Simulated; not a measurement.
**A point defect in MgO**

The calculation used an electronic-structure code, DFT PBE, scalar-relativistic, plane waves, PAW. Run with 420 eV cutoff, 2×2×2 k-mesh, shifted by half a step, Gaussian smearing of 0.01 eV, collinear spin in charge 0, +2 alone.

Host crystal, relaxed:

```
Mg O
1.0
     0.00000    2.12679    2.12679
     2.12679    0.00000    2.12679
     2.12679    2.12679    0.00000
Mg O
1 1
Direct
  0.00000 0.00000 0.00000
  0.50000 0.50000 0.50000
```

Supercell of 32 atoms, rows in host cell vectors: 1 -3 1; 1 1 1; -3 1 1. Atoms relax at the host's cell from a start displaced at random by 0.06 Å near the defect, so other minima may exist. The cell is small, so energies carry finite-size errors of tenths of an eV. The host's Kohn–Sham gap is 4.46 eV. Atoms are taken from and returned to the elements' standard states.

The defect is an interstitial at (0.250, 0.250, 0.250) of the host cell.

```json
{"charge": "0", "E_f at the valence band top (eV)": "7.69", "moment (μB)": "1.00", "largest move (Å)": "1.75", "atoms near the site": "1 O at 1.28 Å"}
```

Problem. Which element is it? Judge by the nearest distance in charge 0 and covalent radii.
A. Ti
B. Rh
C. Br
D. Tl
E. B

Solution. E. The nearest neighbour is O at 1.28 Å, and the summed covalent radii with O are 1.50 Å for B, 1.86 Å for Br, 2.08 Å for Rh, 2.26 Å for Ti, 2.11 Å for Tl, so B fits best. Bonds can miss such sums by a tenth of an ångström or more.

Cost: 8 of the runs behind this (inputs of 2 to 33 atoms) needed 0.82 s to 5 min of wall time each (median 32 s), on 1 to 8 threads of Arm Neoverse V1 or Intel Xeon Platinum 8488C (Sapphire Rapids), where recorded. Some machines were shared, so the times are rough. The program was a development build.
